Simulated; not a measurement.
Cu2O: strain energy, fitted

Cu2O, Pn-3m, a = 4.298 Å. The program: PBE, PAW, 420 eV, Γ-centred 8×8×8 mesh on 6 atoms, Gaussian smearing 0.02 eV; no spin polarisation. Series: strain along c alone, the other axes held, atoms fixed by symmetry; x is the strain in per cent. y is the free energy over the unstrained cell, V0 = 13.235 Å³/atom.

```
x (%) y (meV/atom)
 -3.0             ?
 -2.0          2.11
 -1.0          0.53
  0.0          0.00
  1.0          0.51
  2.0          2.02
  3.0          4.47
```

Q: Fit y = c2 x² + c3 x³ to the other rows, turn c2 into a modulus, and predict the missing energy.

A: Least squares on the rows shown. y = 0.5157 x² − 0.006259 x³. In eV per unit strain² c2 is 5.157; this is C33 with relaxed ions (E = ½ C33 V0 ε²): 2 × 5.157 × 160.2 / (13.235) = 125 GPa. At x = -3.0 the fit asked for gives 4.81 meV/atom. The run gave 4.81 meV/atom, the same to the digits shown.

Run times: 14 of the runs behind this (inputs of 6 atoms) took 8.7 to 24 s of wall time each (median 18 s), on one thread of Intel Xeon Platinum 8259CL (Skylake/Cascade Lake). The hosts were shared, and the program was a development build.
